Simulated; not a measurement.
Sr3Zr2O7 (I4/mmm) from a database of computed structures, relaxed with r2SCAN. The symmetry is I4/mmm (No. 139, tetragonal); a = 4.138 Å, c = 20.957 Å in the conventional setting, 14.95 Å³ an atom. Around Sr lie 12 O at 2.92–2.93 Å; around Sr lie 9 O at 2.40–2.94 Å; around Zr lie 6 O at 2.07–2.10 Å; around O lie 2 Zr at 2.07 Å and 4 Sr at 2.77–2.92 Å; around O lie 1 Zr at 2.08 Å and 5 Sr at 2.40–2.94 Å; around O lie 2 Zr at 2.10 Å and 4 Sr at 2.93 Å.

3 runs of a plane-wave code on this cell differ in the functional (and in the settings that go with it). Levels are in eV from each run's valence top; v1 is the last filled band, c1 the first empty one.

Run A, mean stress 0.0 GPa (compression positive):
```tsv
point	v2	v1	c1	c2
Γ	-0.35	-0.19	3.79	3.98
X	-0.31	0.00	6.04	6.14
P	-0.09	-0.09	6.09	6.09
N	-0.40	-0.16	4.85	5.78
```

Run B, mean stress -1.1 GPa (compression positive):
```tsv
point	v2	v1	c1	c2
Γ	-0.40	-0.28	5.50	5.72
X	-0.33	0.00	7.84	7.93
P	-0.09	-0.09	7.88	7.88
N	-0.52	-0.18	6.64	7.66
```

Run C, mean stress -1.0 GPa (compression positive):
```tsv
point	v2	v1	c1	c2
Γ	-0.41	-0.28	4.75	4.96
X	-0.33	0.00	7.07	7.17
P	-0.09	-0.09	7.12	7.12
N	-0.52	-0.18	5.88	6.88
```

**Question.** Match the runs to r2SCAN, HSE06, PBE0.

**Answer.** A is r2SCAN, B is PBE0, C is HSE06. In order of the gap: r2SCAN 3.79, HSE06 4.75, PBE0 5.50 eV. The stress vanishes for r2SCAN, which relaxed the cell.

Spin-unpolarised throughout; all numbers are computed.

The runs are scalar-relativistic, without spin-orbit coupling.

The program warns that its thresholds are loose for a hybrid's stress.

Wall-clock times with 12 atoms in the input: PBE band structure, 9.3 s; r2SCAN single point, 11 s; PBE relaxation, 22 s; r2SCAN relaxation, 29 s; PBE0 single point, 4.2 min; HSE06 single point, 5.4 min. They ran on one NVIDIA H100 GPU, with 2 threads of AMD EPYC 7R13 (Zen 3). The times give a sense of scale, and aren't a controlled comparison. The hosts were shared, and the program was a development build.
